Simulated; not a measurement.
GaAs: the effect of functional

The system is GaAs.

```
CELL_PARAMETERS angstrom
2.63891 0.00000 0.00000
0.00000 5.19826 0.00000
0.00000 0.00000 2.78396
ATOMIC_POSITIONS crystal
As 0.00000 0.00000 0.00061
Ga 0.00000 0.50000 0.64939
```

Measurements of this composition are mostly on another form, of space group No. 216.

The cell isn't the ideal one: volume scaled by 0.96.

Alike in all runs:

* Program: an electronic-structure code
* Task: single point
* Potentials or basis: all-electron LAPW, scalar-relativistic
* Cutoff: 268 eV (chosen from the basis error)
* Basis error allowed: 0.001 eV/atom
* k mesh: 10 × 5 × 9
* Occupations: fermi-dirac, width 0.05 eV
* Spin: no spin polarisation

```tsv
functional	pressure (GPa)	largest force (eV/Å)
LDA	?	?
PBEsol	-1.0	0.06
r2SCAN	0.3	0.12
```

Problem. What does the run with functional LDA give?

Solution. Pressure -2.9 GPa; largest force 0.08 eV/Å.

Runs at the PBE level aren't shown here.

Wall time of the runs with 2 atoms in the input: LDA single point, 46 s; r2SCAN single point, 52 s. They ran on one thread of Arm Neoverse V1. This isn't a like-for-like benchmark. The hosts were shared, and the program was a development build.
